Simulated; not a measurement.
**MnIr under changes of volume**

One of the cells (12.885 Å³/atom); the others are scaled copies at fixed shape and fractional positions:

```
Ir Mn
1.0
     1.32460    0.76476    4.23986
    -1.32460    0.76476    4.23986
     0.00000   -1.52951    4.23986
Ir Mn
1 1
Direct
  0.00000 0.00000 0.00000
  0.50000 0.50000 0.50000
```

The cell comes from a database or a generator and needn't be the stable form of this composition.

| Quantity | Value |
| --- | --- |
| Program | unnamed code |
| Functional | r2SCAN |
| Potentials or basis | all-electron LAPW, scalar-relativistic |
| Cutoff | 300 eV (chosen from the basis error) |
| Basis error allowed | 0.001 eV/atom |
| k mesh | 12 × 12 × 12 |
| Occupations | fermi-dirac, width 0.05 eV |
| Spin | collinear spin, ferromagnetic start |
| Starting moments | [0.6, 4.0] μB |

```csv
volume (Å³/atom),energy over the lowest point (meV/atom),pressure (GPa),moment (μB per cell)
12.112,226.42,43.9,3.10
12.369,161.64,36.5,3.20
12.627,108.55,29.5,3.28
12.885,?,?,?
13.143,35.12,16.6,3.36
13.400,13.34,11.0,3.39
13.658,0.00,6.1,3.44
```

Question: What does the run at 12.885 Å³/atom give?

Answer: Energy over the lowest point 66.54 meV/atom; pressure 22.8 GPa; moment 3.32 μB per cell.

Worked out: A Birch-Murnaghan fit of order 3 (a polynomial in V^(-2/3)) to the other rows has its minimum at 13.96 Å³/atom, just outside them, with B0 = V·E''(V) = 250 GPa and B' = 3.2 at fixed shape and positions, which overstates the stiffness. It gives 66.72 meV/atom at 12.885 Å³/atom, against the run's 66.54, and -dE/dV = 22.7 GPa, against 22.8. A parabola through the other rows of the moment, of slope 0.205 μB per Å³/atom there, gives 3.32 μB, against the run's 3.32.

Energies are extrapolated to zero smearing.

Timing: 7 timed runs behind this (r2SCAN single point; inputs of 2 atoms) took 2.1 to 5.7 min of wall time each (median 4.7 min), on 2 threads of Intel Xeon Platinum 8259CL (Skylake/Cascade Lake). Launch command: `dft run input.yaml --threads 2 --pin off --max-ram 6144MiB --backend cpu --events-out ev --progress --plain --runs-dir out`. The hosts were shared, so the times are rough. The program was a development build.
